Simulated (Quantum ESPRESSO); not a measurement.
PtSe2 (Sudovikovite):

```
Pt Se
1.0
     3.72400    0.00000    0.00000
    -1.86200    3.22508    0.00000
     0.00000    0.00000    5.06200
Pt Se
1 2
Direct
  0.00000 0.00000 0.00000
  0.66667 0.33333 0.75000
  0.33333 0.66667 0.25000
```

Program: Quantum ESPRESSO 7.5. Alike in all runs: task single point; potentials or basis SG15 PBE 1.2; no spin polarisation; cell as given; k mesh 4 × 4 × 2; cutoff (eV) 952; the mesh is coarse, so values aren't converged. Hardware: 1 thread of Arm Neoverse V2, on a shared host.

Q: Order these runs on this cell by their wall time, lowest first.
A. level PBE; smearing fermi-dirac 0.05 eV; SCF threshold 6e-10 Ry
B. level PBE0; smearing fermi-dirac 0.1 eV; q mesh for exact exchange 2 × 2 × 1; cutoff for exact exchange 1904.8 eV; SCF threshold 1e-07 Ry
C. level PBE0-EpsX; smearing fermi-dirac 0.1 eV; share of exact exchange 0.0022; q mesh for exact exchange 2 × 2 × 1; cutoff for exact exchange 1904.8 eV; SCF threshold 1e-07 Ry

A: A (12 s), C (39 s), B (98 s).

Caveats: all runs use coarse meshes.
